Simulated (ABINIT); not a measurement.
The system is LaTe.

```xyz
2
Lattice="0.0000 3.2180 3.2180 3.2180 0.0000 3.2180 3.2180 3.2180 0.0000" Properties=species:S:1:pos:R:3 pbc="T T T"
La    0.0000    0.0000    0.0000
Te    3.2180    3.2180    3.2180
```

Base run:

```yaml
Program: ABINIT 10.8.3 (patched build)
Functional: BLYP
Potentials_or_basis: JTH PAW PBE v2.0
Cutoff: 544 eV
k_mesh: 7 × 7 × 7
Occupations: fermi-dirac, width 0.05 eV
Spin: no spin polarisation
```

Its results: band gap on the k mesh none (metal or under the smearing width); pressure 5.1 GPa.

Q: After a change of settings the same cell gave: band gap on the k mesh none (metal or under the smearing width); pressure 2.9 GPa. Which change was it?
A. functional from BLYP to PBEsol; k mesh from 7 × 7 × 7 to 6 × 6 × 6
B. functional from BLYP to PBEsol; k mesh from 7 × 7 × 7 to 4 × 4 × 4
C. functional from BLYP to SOGGA
D. functional from BLYP to RPBE

A: D.

Caveats: the PAW data sets were made with another functional, which shifts forces and pressure a little; spin-orbit coupling is left out, which moves the levels of the heavy elements.

Runs at the PBE level aren't shown here.

Run times: 9 timed runs behind this (inputs of 2 atoms) took 9 to 86 s of wall time each (median 72 s), on one thread of Arm Neoverse V2. Among them: PBEsol single point (3 runs), 9 to 18 s each; SOGGA band structure, 76 s. Launch command: `abinit run.abi > log 2>&1`. Each time covers all that its run computed. The hosts were shared with other jobs, which can slow a run.
